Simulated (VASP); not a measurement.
Here is a VASP 6.6.1 calculation.

The input INCAR:

```
  ALGO = Normal
  EDIFF = 1E-6
  EDIFFG = -0.01
  ENCUT = 600
  GGA = PE
  IBRION = 2
  ISIF = 3
  ISMEAR = -1
  IVDW = 12
  LASPH = True
  LCHARG = False
  LREAL = False
  LWAVE = False
  NELM = 80
  NSW = 60
  PREC = Accurate
  SIGMA = 0.05
```

File KPOINTS:

```
k-points
0
Gamma
  7 7 4
```

Contents of POSCAR:

```
InAs
1.0
    4.3113997005      0.0000000000      0.0000000000
   -2.1556998503      3.7337816665      0.0000000000
    0.0000000000      0.0000000000      7.0887855800
In As
2 2
Direct
    0.3333333333      0.6666666667      0.0005881400
    0.6666666667      0.3333333333      0.5005881400
    0.3333333333      0.6666666667      0.3749118600
    0.6666666667      0.3333333333      0.8749118600
```

Potentials or basis: VASP PAW PBE potentials, release 64 (In_d, As).

The run is started by

```sh
$ cat potpaw_PBE.64/In_d/POTCAR potpaw_PBE.64/As/POTCAR > POTCAR
$ mpirun -np 1 vasp_std > vasp.out
```

(1) Estimate the dispersion energy per atom.

(2) What does it give for the band gap on the k mesh?

(3) What does it give for the relaxed cell?

(4) What does it give for the space group after relaxing (to 0.05 Å)?

Answers

(1) -0.311 eV.

(2) none (metal or under the smearing width).

(3) a = 4.316 Å, b = 4.316 Å, c = 7.094 Å, α = 90.00°, β = 90.00°, γ = 120.00°.

(4) P6_3mc (No. 186).

Caveat: this crystal is a semiconductor, whose small gap the functional closes, so the metal is an error of the method.

Time and hardware: the PBE+D3(BJ) cell relaxation behind this (4 atoms in its input) took 83 s of wall time on one MPI rank of Intel Xeon Platinum 8488C (Sapphire Rapids). The host was shared with other jobs, which can slow a run.
